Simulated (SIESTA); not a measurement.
## InCo3N: single point with PBE

The system is InCo3N.

```
In Co N
1.0
     3.82710    0.00000    0.00000
     0.00000    3.82710    0.00000
     0.00000    0.00000    3.82710
In Co N
1 3 1
Direct
  0.00000 0.00000 0.00000
  0.00000 0.50000 0.50000
  0.50000 0.00000 0.50000
  0.50000 0.50000 0.00000
  0.50000 0.50000 0.50000
```

The cell comes from a database or a generator and needn't be the stable form of this composition.

* Program: SIESTA 5.4.2
* Task: single point
* Functional: PBE
* Potentials or basis: PseudoDojo 0.4 standard (PBE files)
* Basis: DZP (energy shift 0.002 Ry; radii capped at 9.5 bohr)
* Grid cutoff: 800 Ry
* Energy shift: 0.002 Ry
* k mesh: 7 × 7 × 7
* Occupations: fermi-dirac, width 0.05 eV
* Spin: collinear spin, ferromagnetic start
* Starting moments: [0.0, 2.0, 2.0, 2.0, 0.0] μB

```yaml
Pressure: 4.6 GPa
Band_gap_on_the_k_mesh: none (metal or under the smearing width)
Net_moment: 2.81 μB per cell
Site_moments: In -0.17; Co +0.95; N +0.12 μB
Hirshfeld_charges: In +0.13; Co +0.02; N -0.20 e
Voronoi_charges: In +0.18; Co +0.04; N -0.29 e
```

Levels at points of the mesh, in eV from the Fermi level:
Spin up:
```tsv
k point	band 33	band 34	band 35	band 36	band 37	band 38	band 39	band 40
(0.00, 0.00, 0.00)	-1.00	-1.00	-1.00	-0.64	1.20	2.51	2.51	2.51
```
Spin down:
```tsv
k point	band 30	band 31	band 32	band 33	band 34	band 35	band 36	band 37
(0.00, 0.00, 0.00)	-0.64	-0.64	-0.64	0.36	0.36	0.36	0.55	1.82
```

It took 9.6 min on 1 thread of Arm Neoverse V1, on a shared host, peak memory 0.68 GiB.

Caveat: Mulliken charges of long-ranged orbitals can have an unphysical sign; semicore shells carry a single zeta, which can move pressures by several GPa and volumes by a few percent; the basis of atomic orbitals isn't converged, which shifts pressures, moduli and gaps. With open d or f shells a metallic result of PBE can be an artefact of self-interaction; +U or a hybrid may open a gap.
